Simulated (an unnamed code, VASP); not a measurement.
# Zn16HSe15N (N-H pair in ZnSe) in two plane-wave programs

One calculation is typed for both programs; each brings its own data sets. How far apart do they land? The cell is taken from a series of runs on this material, whose earlier steps may have relaxed, scaled, displaced or heated it; both programs get it as it stands.

Program: the unnamed code. Level of theory: plane waves, with VASP 6.6.1 beside it; HSE06. Results are calculated unless marked as measured.

## (1) Starting point

The cell holds 33 atoms: 16 Zn, 15 Se, 1 N and 1 H. Cell: a = 9.928 Å, b = 9.928 Å, c = 9.928 Å, α = 109.5°, β = 109.5°, γ = 109.5°. It derives from ZnSe (ZnSe (F-43m)). Nearest the centre at fractional (0.460, 0.710, 0.460): H33 at 0.04 Å, N32 at 0.75 Å, Zn16 at 2.30 Å, Zn9 at 2.30 Å, Zn12 at 2.31 Å, Zn7 at 2.79 Å, Se23 at 3.78 Å, Se22 at 3.78 Å.

## (2) VASP: single point, HSE06

A single point takes one fixed geometry, so differences don't come from the geometry; what else differs is listed under the comparison.

Lines of VASP's logs that name or quote its potential files are left out.

The run reads the wave functions of an earlier VASP run, which isn't shown here.

File INCAR:

```
SYSTEM = Zn16HSe15N
PREC = Accurate
ENCUT = 520
EDIFF = 1E-06
NELM = 100
ISMEAR = -1
SIGMA = 0.01
LREAL = Auto
ALGO = Normal
LHFCALC = .TRUE.
AEXX = 0.25
GGA = PE
HFSCREEN = 0.208
LASPH = .TRUE.
NBANDS = 167
PRECFOCK = Fast
LORBIT = 11
LWAVE = .FALSE.
LCHARG = .FALSE.
ISIF = 2
```

File POSCAR:

```
Zn16HSe15N
1.0
   -5.7318294061      5.7318294061     -5.7318294061
    5.7318294061      5.7318294061      5.7318294061
    5.7318294061     -5.7318294061     -5.7318294061
Zn Se N H
16 15 1 1
Direct
    0.9977400000      0.9939400000      0.9979100000
    0.9977400000      0.2477400000      0.7441000000
    0.0000600000      0.5036500000      0.5075800000
    0.0000700000      0.7574200000      0.2538300000
    0.2447500000      0.9935500000      0.7437200000
    0.2536500000      0.2500900000      0.5075700000
    0.1791600000      0.4291800000      0.1793400000
    0.2536500000      0.7574100000      0.0002500000
    0.5155800000      0.9734200000      0.5157600000
    0.5074100000      0.2500800000      0.2538200000
    0.5074000000      0.5036600000      0.0002500000
    0.5155600000      0.7655800000      0.7235900000
    0.7435300000      0.9935400000      0.2449200000
    0.7439400000      0.2477500000      0.9979100000
    0.7435400000      0.4947700000      0.7437100000
    0.7233900000      0.7656000000      0.5157700000
    0.9990200000      0.0009200000      0.7510800000
    0.9978500000      0.2478600000      0.4958100000
    0.9948000000      0.5004500000      0.2506100000
    0.9978600000      0.7456500000      0.9980300000
    0.2588700000      0.9976200000      0.5007300000
    0.2504300000      0.2448100000      0.2506000000
    0.2504200000      0.5004300000      0.9949700000
    0.2588600000      0.7505600000      0.7477800000
    0.5005400000      0.9976000000      0.2590400000
    0.4956500000      0.2478700000      0.9980300000
    0.5005500000      0.5088800000      0.7477700000
    0.7509000000      0.0009100000      0.9991800000
    0.7509100000      0.2490300000      0.7510800000
    0.7475800000      0.5088800000      0.5007100000
    0.7475900000      0.7505500000      0.2590500000
    0.5358600000      0.7859000000      0.5360700000
    0.4640100000      0.7140500000      0.4642200000
```

File KPOINTS:

```
Automatic mesh
0
Gamma
1 1 1
0 0 0
```

The projector-augmented-wave data sets are Zn, Se, N and H (PBE family, release 64).

On the command line:

```bash
$ export OMP_NUM_THREADS=3
$ mpirun -np 1 vasp_gam
```

Output:

```text
[banner, memory and clock lines left out]
running    1 mpi-ranks, on    1 nodes
[...]
Offloading initialized ...    1 GPUs detected
[...]
LDA part: xc-table for (Slater+PW92), standard interpolation
 found WAVECAR, reading the header
 POSCAR, INCAR and KPOINTS ok, starting setup
[...]
reading WAVECAR
 the WAVECAR file was read successfully
 initial charge from wavefunction
 entering main loop
       N       E                     dE             d eps       ncg     rms          rms(c)
DAV:   1    -0.121525132023E+03   -0.12153E+03   -0.14019E+01   436   0.346E+01    0.864E+00
DAV:   2    -0.121401779379E+03    0.12335E+00   -0.46007E+00   380   0.130E+01    0.453E+00
DAV:   3    -0.121415045589E+03   -0.13266E-01   -0.44561E-01   380   0.349E+00    0.280E+00
DAV:   4    -0.121414851765E+03    0.19382E-03   -0.48809E-02   364   0.114E+00    0.158E+00
[...]
DAV:  11    -0.121411542359E+03    0.43643E-05   -0.25582E-06   236   0.839E-03    0.209E-02
DAV:  12    -0.121411540437E+03    0.19221E-05   -0.11587E-06   189   0.738E-03    0.117E-02
DAV:  13    -0.121411539465E+03    0.97174E-06   -0.64195E-07   181   0.600E-03
   1 F= -.12141154E+03 E0= -.12141154E+03  d E =-.168558E-10
```

Hardware: 1 × NVIDIA H100 80GB HBM3 (shared with other runs) with 1 MPI rank × 3 threads of AMD EPYC 7R13 (Zen 3), shared host.

OUTCAR, selected parts (step 2):

```text
  Total        1.6589393      1.6482476      1.6600008     11.9458891    -11.9363600    -11.9355392
  in kB        3.5285910      3.5058494      3.5308489     25.4091011    -25.3888326    -25.3870867
  external PRESSURE =       3.5217631 kB  Pullay stress =       0.0000000 kB

 POSITION                                       TOTAL-FORCE (eV/Angst)
 -----------------------------------------------------------------------------------
      5.69807      5.69612     -5.74163         0.002644      0.002434     -0.004677
     -0.03382      2.87382     -8.56393         0.002705      0.005237     -0.001965
      5.79585     -0.02218     -0.02287        -0.002465      0.001177      0.000218
      5.79591      2.88689      2.88609        -0.002961      0.000567     -0.000680
      8.55487      2.83485      0.02912        -0.000146      0.001779     -0.001219
      2.88890     -0.02195     -2.92971        -0.000081      0.000610      0.002442
      2.46102      2.45895      0.40513         0.035443      0.035436     -0.035756
      2.88890      5.79379      2.88603        -0.000241     -0.002690     -0.000852
      5.58051      5.57845     -0.33199         0.031435      0.031056     -0.075433
     -0.02012      2.88695     -2.92982         0.000636     -0.000031      0.003335
     -0.02000      5.79379     -0.02287         0.000722     -0.002477      0.000235
      5.58057      3.19578     -2.71442         0.030782      0.076744     -0.030571
      2.83685      8.55275      0.02918         0.000831      0.000041     -0.001104
      2.87577     -0.03565     -8.56393         0.004810      0.002472     -0.002498
[...]
-----------------------------------------------------------------------------------
    total drift:                               -0.013739     -0.020535      0.013364

  FREE ENERGIE OF THE ION-ELECTRON SYSTEM (eV)
  ---------------------------------------------------
  free  energy   TOTEN  =      -121.4115394648 eV

  energy  without entropy=     -121.4115394648  energy(sigma->0) =     -121.41153946

[... 3 further parts left out ...]
[key lines of the parts left out:]
E-fermi :   0.7592
```

The run ends at a pressure of 0.35 GPa, with forces up to 41 eV/Å.

## (3) the unnamed code: single point, HSE06

The unnamed code runs on its default PAW (the set named soft_2) files.

The same cell, functional, mesh and smearing now go to the unnamed code.

File input.yaml:

```yaml
crystal:
  lattice:
    - [-5.73182941, 5.73182941, -5.73182941]
    - [5.73182941, 5.73182941, 5.73182941]
    - [5.73182941, -5.73182941, -5.73182941]
  atoms:
    - { symbol: Zn, position: [-0.002260884, -0.006055723, -0.002093828] }
    - { symbol: Zn, position: [-0.002264329, 0.24774498, 0.744097874] }
    - { symbol: Zn, position: [5.9682e-05, 0.503654576, 0.507579782] }
    - { symbol: Zn, position: [6.658e-05, 0.757420407, 0.253825397] }
    - { symbol: Zn, position: [0.244747864, -0.00645189, 0.743716007] }
    - { symbol: Zn, position: [0.253645333, 0.250089905, 0.507568188] }
    - { symbol: Zn, position: [0.179158902, 0.429177716, 0.179335801] }
    - { symbol: Zn, position: [0.253650093, 0.757414822, 0.000254649] }
    - { symbol: Zn, position: [0.51557876, -0.026577185, 0.515763492] }
    - { symbol: Zn, position: [0.507411676, 0.250084312, 0.253821639] }
    - { symbol: Zn, position: [0.507396854, 0.503662412, 0.000248591] }
    - { symbol: Zn, position: [0.515564013, 0.765577375, 0.723585874] }
    - { symbol: Zn, position: [0.743526014, -0.00646459, 0.244922872] }
    - { symbol: Zn, position: [0.7439366, 0.247746597, -0.002090906] }
    - { symbol: Zn, position: [0.743541774, 0.494768241, 0.743710247] }
    - { symbol: Zn, position: [0.723388877, 0.765603352, 0.515765391] }
    - { symbol: Se, position: [-0.000980294, 0.000922188, 0.751082906] }
    - { symbol: Se, position: [-0.002149299, 0.247860103, 0.495807539] }
    - { symbol: Se, position: [-0.005200501, 0.500445052, 0.250608751] }
    - { symbol: Se, position: [-0.002142644, 0.745654074, -0.001967401] }
    - { symbol: Se, position: [0.258871118, -0.002382801, 0.500731481] }
    - { symbol: Se, position: [0.250432845, 0.244809503, 0.250596462] }
    - { symbol: Se, position: [0.250422612, 0.500434127, -0.005032981] }
    - { symbol: Se, position: [0.258863386, 0.750559366, 0.747776354] }
    - { symbol: Se, position: [0.50054275, -0.002397997, 0.259043186] }
    - { symbol: Se, position: [0.495646293, 0.24787264, -0.001969012] }
    - { symbol: Se, position: [0.500549847, 0.508877277, 0.747766466] }
    - { symbol: "N", position: [0.535863493, 0.78589687, 0.536071048] }
    - { symbol: Se, position: [0.750901592, 0.00091033, -0.000818776] }
    - { symbol: Se, position: [0.750908973, 0.249028719, 0.751080619] }
    - { symbol: Se, position: [0.747584594, 0.508884127, 0.500713486] }
    - { symbol: Se, position: [0.747585119, 0.750548706, 0.259045879] }
    - { symbol: H, position: [0.464012682, 0.714052079, 0.464224776] }
basis:
  ecutwfc: 420
  xc_grid: 2
hamiltonian:
  xc: hse06
kpoints:
  mp_grid: { grid: [1, 1, 1] }
scf:
  occupations: { method: fermi_dirac, width: 0.01 }
  max_iter: 120
output:
  forces: true
checkpoint:
  read: "../relax.run"
```

On the command line:

```bash
$ dft run input.yaml --threads 32 --pin off --max-ram 84787MiB --backend cuda --events-out ev --progress --plain --runs-dir out --max-vram 78GiB
```

Output:

```text
Warning: at least one further symmetry operation maps every atom of the structure, as the run holds it, onto an atom to within 2.68e-5 (fractional), and is not used: no operation is sought that the at [...]
Warning: checkpoint.read: the run can stay near the saved state's solution: 2 site(s) moved relative to the saved geometry (max |Δs| = 2.865e-2 fractional); the SCF starts from the saved state under ` [...]
[...]
Engine: dft, aarch64-unknown-linux-gnu
[...]
Pseudopotential: Zn, paw, valence charge 12, recommended cutoff 420 eV (normal), Zn.paw
Pseudopotential: Se, paw, valence charge 16, recommended cutoff 420 eV (normal), Se.paw
Pseudopotential: N, paw, valence charge 5, recommended cutoff 420 eV (normal), N.paw
Pseudopotential: H, paw, valence charge 1, recommended cutoff 420 eV (normal), H.paw
Functional definition: HSE06
[...]
Crystal: 33 atoms, lattice volume = 753.251 Å³
Basis set: ecut = 420 eV, 14771 PW (Γ), exchange–correlation on 144×144×144 points (8 copies of the dense FFT grid, shifted against one another)
[...]
SCF 3 converged in 6 iterations: F = -135580.639941 eV  dr2 = 5.55e-8
  Residual-converged pass: ⟨swp⟩=2.0  Hψ=342  notcnv=0  max |occ|·‖R‖ = 6.0e-6 eV (tolerance 6.7e-6 eV)  dr2=5.55e-8  dr2_onsite=1.83e-8  max |Δocc| = 0.0e0
hybrid outer 2: dexx = +1.557e-5 eV, tail = 4.60e-7 eV, Δε = 4.67e-3 eV (about 1.63e-4 eV left of the loop's levels), ΔF = 7.70e-3 eV/Å (tail 1.45e-3)
hybrid SCF converged: 2 outer / 13 inner (+7 warm-up), last move |dexx| = 1.56e-5 eV, tail = 4.60e-7 eV
[...]
Free energy (F): -135580.639940 eV
[...]
Fermi energy:    6.524794 eV
--- Per-component energies (eV) ---
[...]
--- Forces (eV/Å), atoms counted from 1 ---
[...]
--- Band table (eV) ---
[...]
```

The job ended after 4.4 s (1 × NVIDIA GB200 (shared by up to 2 runs) with 32 threads of Arm Neoverse V2, shared host; peak memory 1.5 GiB).

## (4) Comparison

Known differences besides the potentials themselves: exact exchange at q = 0 is treated differently, which shows on coarse meshes; VASP keeps PBE cores, the unnamed code makes them for the functional; the data sets hold 438 valence electrons in the unnamed code (on its default PAW (the set named soft_2) files) and 288 in VASP; the cutoff is 420 eV in the unnamed code and 520 eV in VASP (PREC = Accurate, projectors in real space); VASP takes a coarser grid for exact exchange (PRECFOCK = Fast). Total energies have different zeros and are not compared.

The two programs side by side:

| quantity | unnamed code | VASP | difference |
| --- | --- | --- | --- |
| gap on the k mesh (eV) | 2.228 | 2.243 | -0.016 |

Forces on 7 of the 33 atoms, those with the largest forces and the largest differences (eV/Å; atoms numbered as in POSCAR):

| atom | unnamed code x, y, z | VASP x, y, z |
| --- | --- | --- |
| Zn7 | 0.034, 0.034, -0.035 | 0.035, 0.035, -0.036 |
| Zn9 | 0.004, 0.003, -0.101 | 0.031, 0.031, -0.075 |
| Zn12 | 0.004, 0.101, -0.004 | 0.031, 0.077, -0.031 |
| Zn16 | 0.101, 0.004, -0.004 | 0.076, 0.031, -0.031 |
| Se28 | -0.009, -0.002, 0.009 | -0.011, 0.012, 0.010 |
| N32 | 21.944, 21.948, -21.948 | 23.291, 23.292, -23.293 |
| H33 | -22.074, -22.076, 22.078 | -23.459, -23.459, 23.459 |

The forces differ by 336 meV/Å r.m.s., which is 5.8 % of the r.m.s. force of 5.755 eV/Å (both taken over all components). A gap on the mesh is an upper bound, since the band edges may lie between its points.

## (5) Results

```
r.m.s. force difference (single point, HSE06) : 5.8 % of the r.m.s. force
```

What this shows: The r.m.s. force difference is 5.8 % of the r.m.s. force (single point, HSE06), beyond the 3 % picked in this series as the mark of a large difference. The data sets hold unlike numbers of valence electrons (438 in the unnamed code and 288 in VASP), so part of the differences may come from the potentials. What causes the difference of the single point, HSE06 pair stays open here. How closely two codes agree says nothing of how well the functional describes the real material.

[Lines on the potential files, build, host, timing and source positions are cut from VASP's logs without a mark.]

[Logs are printed without paths, hosts, clocks, repeated set-up lines and the standing remarks that a program may print on its own settings, such as how far it seeks lower states.]

[Hosts, paths, dates, database ids (printed as entryN), source tags and the programs' standing remarks are cut or masked in the printed files.]

[VASP runs that did not converge can be left out without a line of their own.]
